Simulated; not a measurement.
A point defect in GaP

These are results of DFT PBE, scalar-relativistic, plane waves, PAW, not measurements. Settings: 420 eV cutoff, 2×2×2 k-mesh, shifted by half a step, Gaussian smearing of 0.01 eV, collinear spin.

Host crystal, relaxed:

```xyz
2
Lattice="0.0000 2.7526 2.7526 2.7526 0.0000 2.7526 2.7526 2.7526 0.0000" Properties=species:S:1:pos:R:3 pbc="T T T"
Ga    0.0000    0.0000    0.0000
P     1.3763    1.3763    1.3763
```

Supercell of 32 atoms, rows in host cell vectors: 1 -3 1; -3 1 1; 1 1 -3. Atoms relax at the host's cell, keeping the symmetry that the supercell leaves at the site. The cell is small, so energies carry finite-size errors of tenths of an eV. The host's Kohn–Sham gap is 1.58 eV. Atoms are taken from and returned to the elements' standard states. Charged cells are corrected for image charges with the computed static dielectric tensor (mean 12.9) and aligned with the host's potential at far atoms (alignment terms reach 0.05 eV; the program doubts the alignment in some charges, where it is up to 0.05 eV). No band-filling term is added, and the Fermi level counts from the host's valence band top.

Starting moments were lost in some runs.

The defect is a foreign atom on a Ga site at (0.000, 0.000, 0.000) of the host cell.

```tsv
charge	E_f at the valence band top (eV)	over the neutral state (eV)	moment (μB)	largest move (Å)	atoms near the site
+1	1.78	-0.07	0.00	0.18	4 P at 2.20 Å
0	1.84	0.00	5.00	0.05	4 P at 2.33 Å
-1	2.35	0.51	4.00	0.07	4 P at 2.31 Å
```

Among the charges computed the stable one is +1 at the valence band top, changing to 0 at 0.07 eV, changing to -1 at 0.51 eV. In charge -1 the cell has partly filled bands: a level of the defect may be part filled, the carrier may sit in the host's bands, or levels may cross between the k points, so transitions that involve it are doubtful.

(1) Which element is it? Judge by the nearest distance in charge 0 and covalent radii.
A. Ca
B. Ti
C. Fe
D. Sc
E. F

## Answers

(1) C. The nearest neighbour is P at 2.33 Å, and the summed covalent radii with P are 2.83 Å for Ca, 1.64 Å for F, 2.39 Å for Fe, 2.77 Å for Sc, 2.67 Å for Ti, so Fe fits best. Bonds can miss such sums by a tenth of an ångström or more.

Timing: 7 of the runs behind this took 5.6 s to 4 min of wall time each (median 28 s), on 1 to 4 threads of Arm Neoverse V1 or Intel Xeon Platinum 8259CL (Skylake/Cascade Lake), where recorded. Of these: PBE single point, 14 s on 4 threads; PBE relaxation (3 runs), 2.3 to 4 min each on 4 threads. Launch command of the longest: `dft run input.yaml --threads 4 --pin off --max-ram 10240MiB --backend cpu --events-out ev --progress --plain --runs-dir out`. This isn't a like-for-like benchmark. Some machines were shared, and the program was a development build.
